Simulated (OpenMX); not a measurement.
Crystal: SnPt.

```
Pt Sn
1.0
     4.10140    0.00000    0.00000
    -2.05070    3.55192    0.00000
     0.00000    0.00000    5.44050
Pt Sn
2 2
Direct
  0.00000 0.00000 0.50000
  0.00000 0.00000 0.00000
  0.66667 0.33333 0.75000
  0.33333 0.66667 0.25000
```

```yaml
Program: OpenMX 3.8.5
Task: single point
Functional: PBE
Potentials_or_basis: OpenMX 2013 PBE set, Pt7.0-s3p2d2f1, Sn7.0-s3p2d2, grid cutoff 500 Ry
k_mesh: 9 × 9 × 5
Occupations: fermi-dirac, width 0.05 eV
Spin: no spin polarisation
```

On this cell: pressure 7.9 GPa; largest force 0.013 eV/Å; band gap on the k mesh none (metal or under the smearing width).

The same run follows on a disturbed copy (atoms moved at random, drawn with an rms of 0.05 Å):

```xyz
4
Lattice="4.1014 0.0000 0.0000 -2.0507 3.5519 0.0000 0.0000 0.0000 5.4405" Properties=species:S:1:pos:R:3 pbc="T T T"
Pt   -0.0266    0.0179    2.7687
Pt    0.0000    0.0012   -0.0064
Sn    1.9898    1.1461    4.1438
Sn   -0.0228    2.3977    1.3759
```

Task: What does the disturbed cell give?

Result: The energy (extrapolated to zero smearing) moves by +13.6 meV/atom; pressure 8.2 GPa; largest force 1.078 eV/Å; band gap on the k mesh none (metal or under the smearing width).

Forces in eV/Å, atoms in the order of the input:
```
Pt  -0.232 -0.179 -0.752
Pt  -0.463 -0.159  0.960
Sn   0.599  0.541 -0.113
Sn   0.094 -0.219 -0.099
```

Caveats: the basis of atomic orbitals isn't converged, which shifts pressures, moduli and gaps.

Timing: of two timed runs behind this (PBE single point; inputs of 4 atoms), the shorter needed 5.9 min of wall time and the longer 6.2 min, on one thread of Intel Xeon 6975P-C (Granite Rapids). Launch command: `openmx SnPt.dat -nt 1 > SnPt.std`. The hosts were shared, so the times are rough.
